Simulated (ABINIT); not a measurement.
Runs of ABINIT 10.8.3 (patched build) on TaC. Symmetry: Fm-3m, No. 225, cubic system. Conventional cell: a = 4.446 Å, b = 4.446 Å, c = 4.446 Å, α = 90.00°, β = 90.00°, γ = 90.00°. Ta (site symmetry m-3m) has 6 C at 2.22 Å as nearest neighbours. C (site symmetry m-3m) is surrounded by 6 Ta at 2.22 Å. 

| task | level | potentials or basis | spin | k mesh | cutoff (eV) | fine-grid cutoff | mesh quality | gap on the mesh (eV) | pressure (GPa) |
| --- | --- | --- | --- | --- | --- | --- | --- | --- | --- |
| single point | LDA | JTH PAW LDA v2.0 | off | 6 × 6 × 6 | 544 | 1088.46 eV | coarse | none | (a) |
| band structure | PBEsol | JTH PAW PBE v2.0 | off | 10 × 10 × 10 | 517 | 1034.03 eV | not flagged | none | -1.3 |
| band structure | LDA-PZ | JTH PAW LDA v2.0 | off | 10 × 10 × 10 | 544 | 1088.46 eV | not flagged | none | -7.9 |
| band structure | HCTH407 | JTH PAW PBE v2.0 | SOC, no magnetisation | 10 × 10 × 10 | 517 | 1034.03 eV | not flagged | none | -4.4 |

Alike in all rows: cell as given; smearing fermi-dirac 0.05 eV.

Q: Estimate the missing entries.

A: (a) -8.4.

Caveats: some runs use coarse meshes; the PAW data sets were made with another functional, which shifts forces and pressure a little (some runs); spin-orbit coupling is left out, which moves the levels of the heavy elements (some runs).

A k mesh can miss the band edges, and rows without SOC leave out spin-orbit coupling on Ta.

A gap of «none» marks a metal or a gap under the smearing width.

Runs at the PBE level aren't shown here.

Wall times with 2 atoms in the input: LDA single point, 4.6 s; LDA-PZ band structure, 27 s; PBEsol band structure, 31 s; HCTH407 band structure with spin-orbit coupling, 2.7 min. They ran on one thread of Arm Neoverse V2. Launch command: `abinit run.abi > log 2>&1`. This isn't a like-for-like benchmark. The hosts were shared with other jobs, which can slow a run.
